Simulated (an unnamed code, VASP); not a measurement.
# One calculation of CsBr, two programs

```xyz
2
Lattice="4.8111 0.0000 0.0000 0.0000 4.8111 0.0000 0.0000 0.0000 3.4015" Properties=species:S:1:pos:R:3 pbc="T T T"
Cs    0.0000    0.0000    0.0000
Br    2.4056    2.4056    1.7007
```

Alike in both runs: task single point; functional PBE; k mesh 6 × 6 × 6; occupations gaussian, width 0.05 eV; no spin polarisation.

|  | VASP | unnamed code |
| --- | --- | --- |
| version | VASP 6.6.1 | unnamed code |
| potentials or method | VASP PAW PBE potentials, release 64 (Cs_sv, Br) | scalar-relativistic, plane waves, PAW |
| plane-wave cutoff (eV) | 520 | 420 |
| valence electrons in the cell | 16 | 16 |

```csv
,VASP,unnamed code,unnamed code less VASP
gap on the k mesh at the Fermi level (eV),2.49,2.51,+0.014
least direct gap on the mesh (eV),2.51,2.53,+0.013
pressure (GPa),2.1,2.0,-0.07
largest component of the traceless stress (GPa),8.94,8.91,-0.036
```

Caveats: spin-orbit coupling is left out, which moves the levels of the heavy elements. A k mesh can miss the band edges.

Run times:

- unnamed code: 2.9 s of wall time on 1 thread of an Arm Neoverse V1, started by `dft run input.yaml --threads 1 --pin off --max-ram 2560MiB --backend cpu --events-out ev --progress --plain --runs-dir out`.

Each run was timed once on a host shared with other jobs, which can slow it. A run may also have computed things that aren't shown. The unnamed code was a development build.
